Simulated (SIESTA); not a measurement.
Runs of SIESTA 5.4.2 on Sb. Symmetry: R-3m, No. 166, trigonal system. Conventional cell: a = 4.308 Å, b = 4.308 Å, c = 11.274 Å, α = 90.00°, β = 90.00°, γ = 120.00°. Sb (site symmetry 3m) is surrounded by 3 Sb at 2.91 Å. 

| level | potentials or basis | gap on the mesh (eV) | pressure (GPa) | relaxed volume (Å³/atom) | largest force (eV/Å) |
| --- | --- | --- | --- | --- | --- |
| LDA | PseudoDojo 0.4 standard (LDA files), DZP (energy shift 0.003 Ry; two zetas on semicore shells) | none | 0.0 | 29.48 | 0.01 |
| PBEsol | PseudoDojo 0.4 standard (PBEsol files), DZP (energy shift 0.003 Ry; two zetas on semicore shells) | none | 0.0 | 30.14 | 0.01 |
| WC | PseudoDojo 0.4 standard (PBEsol files), DZP (energy shift 0.003 Ry; two zetas on semicore shells) | none | 0.0 | 30.23 | 0.01 |
| PW91 | PseudoDojo 0.4 standard (PBE files), DZP (energy shift 0.003 Ry; two zetas on semicore shells) | none | 0.0 | 32.04 | - |
| RPBE | PseudoDojo 0.4 standard (PBE files), DZP (energy shift 0.003 Ry; two zetas on semicore shells) | none | 0.0 | 33.08 | - |
| revPBE | PseudoDojo 0.4 standard (PBE files), DZP (energy shift 0.003 Ry; two zetas on semicore shells) | none | 0.0 | (a) | - |
| AM05 | PseudoDojo 0.4 standard (PBEsol files), DZP (energy shift 0.003 Ry; two zetas on semicore shells) | none | 0.0 | 30.22 | 0.01 |
| BLYP | PseudoDojo 0.4 standard (PBE files), DZP (energy shift 0.003 Ry; two zetas on semicore shells) | none | 0.0 | (b) | - |

Alike in all rows: task relaxation of cell and atoms; no spin polarisation; cell relaxed; k mesh 8 × 8 × 8; smearing fermi-dirac 0.05 eV; grid cutoff 500 Ry; energy shift 0.003 Ry.

Q: Fill in the values left out.

A: (a) 32.76; (b) 36.34.

Caveats: the basis of atomic orbitals isn't converged, which shifts pressures, moduli and gaps; the potentials were made for another functional, which shifts forces and pressure (some runs); the volume moved by over 15 % (some runs).

A k mesh can miss the band edges, and the runs leave out spin-orbit coupling on Sb.

A gap of «none» marks a metal or a gap under the smearing width.

Runs at the PBE level aren't shown here.

Timing: 8 timed runs behind this (inputs of 2 atoms) took 2.3 to 3.8 min of wall time each (median 3.1 min), on one thread of Arm Neoverse V2. For example: PW91 cell relaxation, 2.3 min; LDA cell relaxation, 2.4 min; WC cell relaxation, 2.8 min; revPBE cell relaxation, 3.4 min; RPBE cell relaxation, 3.5 min; BLYP cell relaxation, 3.8 min. This isn't a like-for-like benchmark. The hosts were shared with other jobs.
